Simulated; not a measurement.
# BeS: the effect of target pressure

Crystal: BeS.

```xyz
2
Lattice="0.0000 2.4250 2.4250 2.4250 0.0000 2.4250 2.4250 2.4250 0.0000" Properties=species:S:1:pos:R:3 pbc="T T T"
S     3.6375    3.6375    3.6375
Be    0.0000    0.0000    0.0000
```

Alike in all runs:

```yaml
Program: an electronic-structure code
Task: relaxation of cell and atoms
Functional: PBEsol
Potentials_or_basis: all-electron LAPW, scalar-relativistic
Basis_error_allowed: 0.001 eV/atom
k_mesh: 9 × 9 × 9
Occupations: fermi-dirac, width 0.05 eV
Spin: no spin polarisation
```

Each run relaxes the cell or the atoms first.

One run gave: relaxed volume 12.97 Å³/atom; gap on the mesh 2.80 eV. Which target pressure did it use?
A. 10 GPa
B. 30 GPa
C. 0 GPa
D. 20 GPa
E. 5 GPa

A.

```tsv
target pressure	relaxed volume (Å³/atom)	gap on the mesh (eV)
0 GPa	14.15	3.01
5 GPa	13.50	2.90
10 GPa	12.97	2.80
20 GPa	12.13	2.62
30 GPa	11.48	2.45
```

Caveats: an odd mesh through Γ misses points on the zone boundary, where band edges often lie; the volume moved by over 15 % (some runs).

Run times: 5 timed runs behind this (PBEsol cell relaxation; inputs of 2 atoms) took 6.6 to 10 s of wall time each (median 8.9 s), on one thread of Intel Xeon Platinum 8488C (Sapphire Rapids). The hosts were shared, so the times are rough. The program was a development build.
